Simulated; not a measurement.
All numbers below come from DFT PBE, scalar-relativistic, plane waves, PAW. All cells share a 420 eV cutoff and Γ-centred k meshes spaced at most 0.3 Å⁻¹ (0.19 for metals, 2π included).

These are static lattice energies at zero pressure. Only the structures computed here compete, so a lower one can exist. For metals, differences of a few meV/atom aren't resolved. No run is spin-polarised.

7 distinct structures were compared, and only named types are asked about.

(1) Which is lower for B₂Ru, the rutile or the AlB2 structure, and by how much?

(2) Which is lower for B₂Ru, the fluorite or the AlB2 structure, and by how much?

(3) Which is lower for B₂Ru, the rutile or the fluorite structure, and by how much?

## Answers

(1) The AlB2 structure, by 800 meV/atom. It takes 8.6 Å³/atom against 12.5.

(2) The AlB2 structure, by 444 meV/atom. It takes 8.6 Å³/atom against 10.3.

(3) The fluorite structure, by 356 meV/atom. It takes 10.3 Å³/atom against 12.5.

Time and hardware: 10 of the runs behind this (PBE cell relaxation; inputs of 2 to 12 atoms) needed 10 s to 2.3 min of wall time each (median 69 s), on 1 to 2 threads of Arm Neoverse V1 or Arm Neoverse V2 (where recorded). Some hosts were shared with other jobs. The program was a development build.
